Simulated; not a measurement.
A relaxation computed with an electronic-structure code, from input to last step.

```yaml
crystal:
  lattice:
    - [5.6226660259, 0.0, 0.0]
    - [-2.8113330129, 4.8693716154, 0.0]
    - [0.0, 0.0, 4.5448298553]
  atoms:
    - { symbol: Ba, position: [0.0, 0.0, 0.0] }
    - { symbol: Au, position: [0.3333333333, 0.6666666667, 0.0] }
    - { symbol: Au, position: [0.6666666667, 0.3333333333, 0.0] }
    - { symbol: Au, position: [0.5, 0.0, 0.5] }
    - { symbol: Au, position: [0.5, 0.5, 0.5] }
    - { symbol: Au, position: [0.0, 0.5, 0.5] }
basis:
  ecutwfc: 420
kpoints:
  mp_grid: { grid: [9, 9, 8] }
hamiltonian:
  xc: pbe
scf:
  occupations: { method: gaussian, width: 0.1 }
output:
  forces: true
  stress: true
  eigenvalues: true
relax:
  adjacent_minimum: "off"
  f_tol: 0.01
  max_steps: 30
  cell: { stress_tol: 0.1, fix: [volume] }
```

```bash
dft run input.yaml --threads 1 --pin off --max-ram 2560MiB --backend cpu --events-out ev --progress --plain --runs-dir out
```

The calculation used an electronic-structure code, DFT PBE, scalar-relativistic, plane waves, PAW.

The volume is held at 0.91 times that of the relaxed cell.

Of 3 frames 3 are shown, positions in Å and forces in eV/Å; the SCF threshold varies from step to step. Steps run on the plane waves of an earlier cell, with a Pulay correction in the pressure. The basis is chosen afresh for the last frame, the zero of the energies, and at times for earlier ones too; energy and pressure step there, also at an unchanged geometry.

```xyz
6
Lattice="5.6227 0.0000 0.0000 -2.8113 4.8694 0.0000 0.0000 0.0000 4.5448" Properties=species:S:1:pos:R:3:forces:R:3 pbc="T T T" step=1 free_energy_over_end_meV_per_atom=0.07 pressure_GPa=9.97
Ba    0.0000    0.0000    0.0000    0.0000    0.0000    0.0000
Au    0.0000    3.2462    0.0000    0.0000    0.0000    0.0000
Au    2.8113    1.6231    0.0000    0.0000    0.0000    0.0000
Au    2.8113    0.0000    2.2724    0.0000    0.0000    0.0000
Au    1.4057    2.4347    2.2724    0.0000    0.0000    0.0000
Au   -1.4057    2.4347    2.2724    0.0000    0.0000    0.0000
6
Lattice="5.6135 0.0000 0.0000 -2.8067 4.8614 0.0000 0.0000 0.0000 4.5597" Properties=species:S:1:pos:R:3:forces:R:3 pbc="T T T" step=2 free_energy_over_end_meV_per_atom=0.00 pressure_GPa=9.93
Ba    0.0000    0.0000    0.0000    0.0000    0.0000    0.0000
Au    0.0000    3.2410    0.0000    0.0000    0.0000    0.0000
Au    2.8067    1.6205    0.0000    0.0000    0.0000    0.0000
Au    2.8067    0.0000    2.2799    0.0000    0.0000    0.0000
Au    1.4034    2.4307    2.2799    0.0000    0.0000    0.0000
Au   -1.4034    2.4307    2.2799    0.0000    0.0000    0.0000
6
Lattice="5.6135 0.0000 0.0000 -2.8067 4.8614 0.0000 0.0000 0.0000 4.5597" Properties=species:S:1:pos:R:3:forces:R:3 pbc="T T T" step=3 free_energy_over_end_meV_per_atom=0.00 pressure_GPa=9.93
Ba    0.0000    0.0000    0.0000    0.0000    0.0000    0.0000
Au    0.0000    3.2410    0.0000    0.0000    0.0000    0.0000
Au    2.8067    1.6205    0.0000    0.0000    0.0000    0.0000
Au    2.8067    0.0000    2.2799    0.0000    0.0000    0.0000
Au    1.4034    2.4307    2.2799    0.0000    0.0000    0.0000
Au   -1.4034    2.4307    2.2799    0.0000    0.0000    0.0000
```

It took 73 s on 1 thread of Intel(R) Xeon(R) Platinum 8375C CPU @ 2.90GHz (Ice Lake), on a shared host, peak memory 0.67 GiB.

Spin–orbit coupling is left out, which can shift energies with elements as heavy as these.